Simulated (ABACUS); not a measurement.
# Mg2Ge (Fm-3m) in ABACUS: notebook

The runs below take Mg2Ge through single point, relaxation of cell and atoms, with PBE.

All numbers are computed with ABACUS 3.10.1; they aren't measurements. Logs are shortened: lines on timing, memory, paths and dates and some standing lists are left out, and cuts for length are marked.

## 1. The structure

The structure is cubic, space group Fm-3m (No. 225). The conventional cell has a = 6.378 Å, b = 6.378 Å, c = 6.378 Å, α = 90.00°, β = 90.00°, γ = 90.00°. Around Ge (site symmetry m-3m) lie 8 Mg at 2.76 Å. Around Mg (site symmetry -43m) lie 4 Ge at 2.76 Å.

## 2. Single point, PBE

INPUT reads:

```
INPUT_PARAMETERS
suffix              Mg2Ge
calculation         scf
basis_type          lcao
pseudo_dir          ./
orbital_dir         ./
symmetry            1
dft_functional      pbe
ecutwfc             100
pseudo_rcut         10
nspin               1
nbands              19
ks_solver           genelpa
smearing_method     fd
smearing_sigma      0.00367493
scf_thr             1e-07
scf_nmax            100
mixing_type         broyden
mixing_beta         0.7
cal_force           1
cal_stress          1
out_mul             1
out_chg             1
out_pot             2
out_elf             1
```

STRU reads:

```
ATOMIC_SPECIES
Ge 72.6300 Ge.upf
Mg 24.3050 Mg.upf

NUMERICAL_ORBITAL
Ge_confined-atom_7au_1s1p1d.orb
Mg_confined-atom_8au_2s1p.orb

LATTICE_CONSTANT
1.8897261246

LATTICE_VECTORS
0.0000000000 3.1890000000 3.1890000000
3.1890000000 0.0000000000 3.1890000000
3.1890000000 3.1890000000 0.0000000000

ATOMIC_POSITIONS
Direct

Ge
0.0
1
0.0000000000 0.0000000000 0.0000000000 1 1 1

Mg
0.0
2
0.7500000000 0.7500000000 0.7500000000 1 1 1
0.2500000000 0.2500000000 0.2500000000 1 1 1
```

KPT reads:

```
K_POINTS
0
Gamma
6 6 6 0 0 0
```

Potentials or basis: PseudoDojo NC SR 0.5 PBE standard, SZ LCAO (the cutoffs set its grid).

Launch:

```console
$ OMP_NUM_THREADS=1 mpirun -np 4 abacus > log
```

running log:

```text
ABACUS v3.10.1

               Atomic-orbital Based Ab-initio Computation at UStc

 ------------------------------------------------------------------------------------

 READING GENERAL INFORMATION
                           global_out_dir = OUT.Mg2Ge/
                           global_in_card = INPUT
                               pseudo_dir = ./
[... 8 lines left out ...]

 READING ATOM TYPE 1
                               atom label = Ge
                      L=0, number of zeta = 1
                      L=1, number of zeta = 1
                      L=2, number of zeta = 1
             number of atom for this type = 1

 READING ATOM TYPE 2
                               atom label = Mg
                      L=0, number of zeta = 2
                      L=1, number of zeta = 1
             number of atom for this type = 2

                        TOTAL ATOM NUMBER = 3
DIRECT COORDINATES
    atom                   x                   y                   z     mag                  vx                  vy                  vz
taud_Ge1            0.0000000000        0.0000000000        0.0000000000  0.0000        0.0000000000        0.0000000000        0.0000000000
taud_Mg1            0.7500000000        0.7500000000        0.7500000000  0.0000        0.0000000000        0.0000000000        0.0000000000
taud_Mg2            0.2500000000        0.2500000000        0.2500000000  0.0000        0.0000000000        0.0000000000        0.0000000000

                          Volume (Bohr^3) = 437.714
                             Volume (A^3) = 64.8624

 Lattice vectors: (Cartesian coordinate: in unit of a_0)
                   +0              +3.189              +3.189
               +3.189                  +0              +3.189
               +3.189              +3.189                  +0
 Reciprocal vectors: (Cartesian coordinate: in unit of 2 pi/a_0)
            -0.156789           +0.156789           +0.156789
            +0.156789           -0.156789           +0.156789
            +0.156789           +0.156789           -0.156789
 The esolver type has been set to : ksdft_lcao

                PAO radial cut off (Bohr) = 10

 Read in pseudopotential file is Ge.upf
                     pseudopotential type = NC
          exchange-correlation functional = PBE
                 nonlocal core correction = 1
                        valence electrons = 14
                                     lmax = 2
                           number of zeta = 3
[... 7 lines left out ...]
                PAO radial cut off (Bohr) = 10

 Read in pseudopotential file is Mg.upf
                     pseudopotential type = NC
          exchange-correlation functional = PBE
                 nonlocal core correction = 0
                        valence electrons = 10
                                     lmax = 1
                           number of zeta = 3
                     number of projectors = 4
                           L of projector = 0
                           L of projector = 0
[... 161 lines left out ...]
                                   glayer = [ 4, 4, 4 ]
                             glayer_minus = [ 3, 3, 3 ]

Find the coordinate range of the input atom(unit:lat0).
                                  min_tau = [ -19.1, -19.1, -19.1 ]
                                  max_tau = [ 23.9, 23.9, 23.9 ]
                                BoxNumber = [ 7, 7, 7 ]

 SETUP EXTENDED REAL SPACE GRID FOR GRID INTEGRATION
                          real space grid = [ 60, 60, 60 ]
                 big cell numbers in grid = [ 20, 20, 20 ]
             meshcell numbers in big cell = [ 3, 3, 3 ]
                        extended fft grid = [ 23, 23, 23 ]
                dimension of extened grid = [ 67, 67, 67 ]
                            UnitCellTotal = 125
              Atom number in sub-FFT-grid = 3
    Local orbitals number in sub-FFT-grid = 19
                                ParaV.nnr = 3946
                                 init_chg = atomic

 LCAO ALGORITHM --------------- ION=   1  ELEC=   1--------------------------------

 Density error is 0.0834200933738
----------------------------------------------------------
     Energy           Rydberg                 eV
----------------------------------------------------------
 E_KohnSham     -415.9323804745      -5659.0503571577
 E_Harris       -412.6910983467      -5614.9504513937
 E_Fermi        0.5575106609         7.5853216839
----------------------------------------------------------
[... 80 lines left out ...]
 Density error is 4.28933420844e-09
----------------------------------------------------------
     Energy           Rydberg                 eV
----------------------------------------------------------
 E_KohnSham     -415.9635869859      -5659.4749435271
 E_KS(sigma->0) -415.9633032493      -5659.4710830925
 E_Harris       -415.9635869696      -5659.4749433046
 E_band         -58.8781533860       -801.0783737683
 E_one_elec     -280.4279129845      -3815.4174948378
 E_Hartree      146.1469109641       1988.4307342099
 E_xc           -75.6998212058       -1029.9489059799
 E_Ewald        -205.9821962864      -2802.5315560501
 E_entropy(-TS) -0.0005674732        -0.0077208692
 E_descf        0.0000000000         0.0000000000
 E_exx          0.0000000000         0.0000000000
 E_Fermi        0.6440332844         8.7625223694
----------------------------------------------------------

 charge density convergence is achieved
 final etot is -5659.4749435 eV
 EFERMI = 8.7625223694 eV
The vacuum level is 6.4438145511 eV

 STATE ENERGY(eV) AND OCCUPATIONS    NSPIN == 1
 1/16 kpoint (Cartesian) = 0.0000 0.0000 0.0000 (1843 pws)
       1       -69.5707     0.00925926
       2       -69.5679     0.00925926
       3       -36.3293     0.00925926
       4       -36.3293     0.00925926
       5       -36.3293     0.00925926
       6       -36.3160     0.00925926
[... 104 lines left out ...]
       6       -36.3215       0.222222
[... 11 lines left out ...]
      18        10.8733    1.03071e-19
      19        13.9291    2.95181e-46

[... levels at 10 further k points ...]

 correction force for each atom along direction 1 is -1.25811e-15
 correction force for each atom along direction 2 is -3.46843e-14
 correction force for each atom along direction 3 is -9.33611e-14
------------------------------------------------------------------------------------------
 TOTAL-FORCE (eV/Angstrom)
------------------------------------------------------------------------------------------
                       Ge1         0.0000000000         0.0000000000         0.0000000000
                       Mg1         0.0000000000         0.0000000000         0.0000000000
                       Mg2         0.0000000000         0.0000000000         0.0000000000
------------------------------------------------------------------------------------------

----------------------------------------------------------------
 TOTAL-STRESS (KBAR)
----------------------------------------------------------------
        21.8321602118         0.0000000000         0.0000000000
         0.0000000000        21.8321602118        -0.0000000000
         0.0000000000        -0.0000000000        21.8321602118
----------------------------------------------------------------
 TOTAL-PRESSURE: 21.832160 KBAR

 --------------------------------------------
 !FINAL_ETOT_IS -5659.4749435270568938 eV
 --------------------------------------------
```

stdout:

```text
ABACUS v3.10.1

               Atomic-orbital Based Ab-initio Computation at UStc

%%%%%%%%%%%%%%%%%%%%%%%%%%%%%%%%%%%%%%%%%%%%%%%%%%%%%%%%%%%%%%%%%%%%%%%%%%%%%%%%%%%%%%%%%%%%%%%%%%%%%%%%%
 Warning: the number of valence electrons in pseudopotential > 4 for Ge: [Ar] 3d10 4s2 4p2
[... 36 lines left out ...]
 TOTAL-STRESS (KBAR)
----------------------------------------------------------------
        21.8321602118         0.0000000000         0.0000000000
         0.0000000000        21.8321602118        -0.0000000000
         0.0000000000        -0.0000000000        21.8321602118
----------------------------------------------------------------
 TOTAL-PRESSURE: 21.832160 KBAR
```

mulliken.txt:

```text
 0
CALCULATE THE MULLIkEN ANALYSIS FOR EACH ATOM
 Total charge:	34
Decomposed Mulliken populations
0                             Zeta of Ge              Spin 1
s                                      0              1.7456
SUM OVER M+Zeta                                       1.7456

pz                                     0              1.0606
px                                     0              1.4056
py                                     0              1.4654
SUM OVER M                                            3.9316
SUM OVER M+Zeta                                       3.9316

dz^2                                   0              2.0000
dxz                                    0              1.9996
dyz                                    0              1.9997
dx^2-y^2                               0              2.0000
dxy                                    0              1.9988
SUM OVER M                                            9.9981
SUM OVER M+Zeta                                       9.9981

SUM OVER M+Zeta+L                                    15.6753

Total Charge on atom:                 Ge             15.6753
[... 29 lines left out ...]
SUM OVER M+Zeta+L                                     9.1624

Total Charge on atom:                 Mg              9.1624
```

It took 2.6 s on 4 MPI ranks of Intel Xeon 6975P-C (Granite Rapids), shared host; peak memory 0.4 GiB.

The run converged, but some of its settings lie outside the range that counts as converged, so its numbers aren't taken as properties of the crystal.

What came out:

```yaml
Free_energy: -5659.4749 eV
Pressure: 2.2 GPa
Band_gap_on_the_k_mesh: none (metal or under the smearing width)
Mulliken_charges: Ge -1.68; Mg +0.84 e
```

Caveat: the atomic orbitals were generated for these runs and aren't a published set; Mulliken charges move with the basis; the basis of atomic orbitals isn't converged, which shifts pressures, moduli and gaps.

## 3. Relaxation of cell and atoms, PBE

INPUT: that of step 2 with these lines changed.

```diff
@@ -2,3 +2,3 @@
 suffix              Mg2Ge
-calculation         scf
+calculation         cell-relax
 basis_type          lcao
@@ -6,2 +6,3 @@
 orbital_dir         ./
+latname             fcc
 symmetry            1
@@ -22,4 +23,6 @@
 out_mul             1
-out_chg             1
-out_pot             2
-out_elf             1
+relax_nmax          60
+force_thr_ev        0.01
+relax_method        cg
+out_stru            1
+stress_thr          0.5
```

STRU reads:

```
ATOMIC_SPECIES
Ge 72.6300 Ge.upf
Mg 24.3050 Mg.upf

NUMERICAL_ORBITAL
Ge_confined-atom_7au_1s1p1d.orb
Mg_confined-atom_8au_2s1p.orb

LATTICE_CONSTANT
12.0526732229

ATOMIC_POSITIONS
Direct

Ge
0.0
1
0.0000000000 0.0000000000 0.0000000000 1 1 1

Mg
0.0
2
0.2500000000 0.2500000000 0.2500000000 1 1 1
0.7500000000 0.7500000000 0.7500000000 1 1 1
```

KPT is that of step 2.

Potentials or basis: PseudoDojo NC SR 0.5 PBE standard, SZ LCAO (the cutoffs set its grid).

Launch:

```console
$ OMP_NUM_THREADS=1 mpirun -np 4 abacus > log
```

running log:

```text
ABACUS v3.10.1

               Atomic-orbital Based Ab-initio Computation at UStc

 ------------------------------------------------------------------------------------

 READING GENERAL INFORMATION
                           global_out_dir = OUT.Mg2Ge/
                           global_in_card = INPUT
                               pseudo_dir = ./
                              orbital_dir = ./
                                    DSIZE = 4
                                    GSIZE = 1

 READING UNITCELL INFORMATION
                                    ntype = 2
                  lattice constant (Bohr) = 12.0527
              lattice constant (Angstrom) = 6.378

 READING ATOM TYPE 1
                               atom label = Ge
                      L=0, number of zeta = 1
                      L=1, number of zeta = 1
                      L=2, number of zeta = 1
             number of atom for this type = 1

 READING ATOM TYPE 2
                               atom label = Mg
                      L=0, number of zeta = 2
                      L=1, number of zeta = 1
             number of atom for this type = 2

                        TOTAL ATOM NUMBER = 3
DIRECT COORDINATES
    atom                   x                   y                   z     mag                  vx                  vy                  vz
taud_Ge1            0.0000000000        0.0000000000        0.0000000000  0.0000        0.0000000000        0.0000000000        0.0000000000
taud_Mg1            0.2500000000        0.2500000000        0.2500000000  0.0000        0.0000000000        0.0000000000        0.0000000000
taud_Mg2            0.7500000000        0.7500000000        0.7500000000  0.0000        0.0000000000        0.0000000000        0.0000000000
[... 4 lines left out ...]
 Lattice vectors: (Cartesian coordinate: in unit of a_0)
                 -0.5                  +0                +0.5
                   +0                +0.5                +0.5
                 -0.5                +0.5                  +0
 Reciprocal vectors: (Cartesian coordinate: in unit of 2 pi/a_0)
                   -1                  -1                  +1
                   +1                  +1                  +1
                   -1                  +1                  -1
 The esolver type has been set to : ksdft_lcao

                PAO radial cut off (Bohr) = 10

 Read in pseudopotential file is Ge.upf
[... 379 lines left out ...]
 E_Harris       -415.9637628860      -5659.4773367707
 E_Fermi        0.6126730900         8.3358450352
----------------------------------------------------------

[... 4 further cycles ...]
 LCAO ALGORITHM --------------- ION=   2  ELEC=   6--------------------------------

 Density error is 0.000000029204
----------------------------------------------------------
     Energy           Rydberg                 eV
----------------------------------------------------------
 E_KohnSham     -415.9649270661      -5659.4931762532
 E_KS(sigma->0) -415.9646558289      -5659.4894858826
 E_Harris       -415.9649289600      -5659.4932020217
 E_band         -59.9814337406       -816.0892730820
 E_one_elec     -285.3465277409      -3882.3386817912
 E_Hartree      148.0159940826       2013.8609146575
 E_xc           -75.6419021970       -1029.1608774382
 E_Ewald        -202.9919487365      -2761.8471509402
 E_entropy(-TS) -0.0005424743        -0.0073807412
 E_descf        0.0000000000         0.0000000000
 E_exx          0.0000000000         0.0000000000
[... 33 lines left out ...]
 Largest gradient in stress is 0.678249 kbar.
 Threshold is 0.500000 kbar.

 Relaxation is not converged yet!
DIRECT COORDINATES
    atom                   x                   y                   z     mag                  vx                  vy                  vz
taud_Ge1            0.0000000000        0.0000000000        0.0000000000  0.0000        0.0000000000        0.0000000000        0.0000000000
taud_Mg1            0.2500000000        0.2500000000        0.2500000000  0.0000        0.0000000000        0.0000000000        0.0000000000
taud_Mg2            0.7500000000        0.7500000000        0.7500000000  0.0000        0.0000000000        0.0000000000        0.0000000000
[... 13 lines left out ...]
 -------------------------------------------
 STEP OF RELAXATION : 3
 -------------------------------------------

[... set-up of the moved cell ...]

 LCAO ALGORITHM --------------- ION=   3  ELEC=   1--------------------------------

 Density error is 0.001166863240
----------------------------------------------------------
     Energy           Rydberg                 eV
----------------------------------------------------------
 E_KohnSham     -415.9649229643      -5659.4931204459
 E_Harris       -415.9661861638      -5659.5103071561
 E_Fermi        0.6130702569         8.3412487676
----------------------------------------------------------

[... 4 further cycles ...]
 LCAO ALGORITHM --------------- ION=   3  ELEC=   6--------------------------------

 Density error is 0.000000028920
----------------------------------------------------------
     Energy           Rydberg                 eV
----------------------------------------------------------
 E_KohnSham     -415.9649255455      -5659.4931555649
 E_KS(sigma->0) -415.9646543486      -5659.4894657408
 E_Harris       -415.9649245920      -5659.4931425911
 E_band         -59.9441361496       -815.5818133220
 E_one_elec     -285.1776263045      -3880.0406598557
 E_Hartree      147.9514886787       2012.9832736130
 E_xc           -75.6438459369       -1029.1873233757
 E_Ewald        -203.0943995889      -2763.2410662982
 E_entropy(-TS) -0.0005423939        -0.0073796483
 E_descf        0.0000000000         0.0000000000
 E_exx          0.0000000000         0.0000000000
[... 159 lines left out ...]
 Largest gradient in stress is 0.037328 kbar.
 Threshold is 0.500000 kbar.

 Relaxation is converged!

 --------------------------------------------
 !FINAL_ETOT_IS -5659.4931555648918220 eV
 --------------------------------------------
```

stdout:

```text
ABACUS v3.10.1

               Atomic-orbital Based Ab-initio Computation at UStc

%%%%%%%%%%%%%%%%%%%%%%%%%%%%%%%%%%%%%%%%%%%%%%%%%%%%%%%%%%%%%%%%%%%%%%%%%%%%%%%%%%%%%%%%%%%%%%%%%%%%%%%%%
 Warning: the number of valence electrons in pseudopotential > 4 for Ge: [Ar] 3d10 4s2 4p2
[... 80 lines left out ...]
         0.0373284882         0.0000000000        -0.0000000000
         0.0000000000         0.0373284882         0.0000000000
         0.0000000000         0.0000000000         0.0373284882
----------------------------------------------------------------
 TOTAL-PRESSURE: 0.037328 KBAR

 ETOT DIFF (eV)       : 0.000021
 LARGEST GRAD (eV/A)  : 0.000000
```

mulliken.txt:

```text
 2
CALCULATE THE MULLIkEN ANALYSIS FOR EACH ATOM
 Total charge:	34
Decomposed Mulliken populations
0                             Zeta of Ge              Spin 1
s                                      0              1.7607
SUM OVER M+Zeta                                       1.7607

pz                                     0              1.0266
px                                     0              1.4452
py                                     0              1.3869
SUM OVER M                                            3.8587
SUM OVER M+Zeta                                       3.8587

dz^2                                   0              2.0000
dxz                                    0              1.9997
dyz                                    0              1.9996
dx^2-y^2                               0              2.0000
dxy                                    0              1.9990
SUM OVER M                                            9.9984
SUM OVER M+Zeta                                       9.9984

SUM OVER M+Zeta+L                                    15.6178

Total Charge on atom:                 Ge             15.6178
[... 29 lines left out ...]
SUM OVER M+Zeta+L                                     9.1911

Total Charge on atom:                 Mg              9.1911
```

Run time: 4.9 s. Hardware: 4 MPI ranks of Intel Xeon 6975P-C (Granite Rapids), shared host; peak memory 0.44 GiB.

These settings aren't checked as converged: the numbers below hold their error.

What came out:

```
Free energy                            : -5659.4932 eV
Relaxed volume                         : 22.56 Å³/atom
Relaxed cell                           : a = 4.574 Å, b = 4.574 Å, c = 4.574 Å, α = 60.00°, β = 60.00°, γ = 60.00°
Space group after relaxing (to 0.05 Å) : Fm-3m (No. 225)
Energy gained by relaxing              : 6.1 meV/atom
Ionic steps                            : 3
Pressure after relaxing                : 0.0 GPa
Mulliken charges                       : Ge -1.62; Mg +0.81 e
```

Caveat: the atomic orbitals were generated for these runs and aren't a published set; Mulliken charges move with the basis; the basis of atomic orbitals isn't converged, which shifts pressures, moduli and gaps.
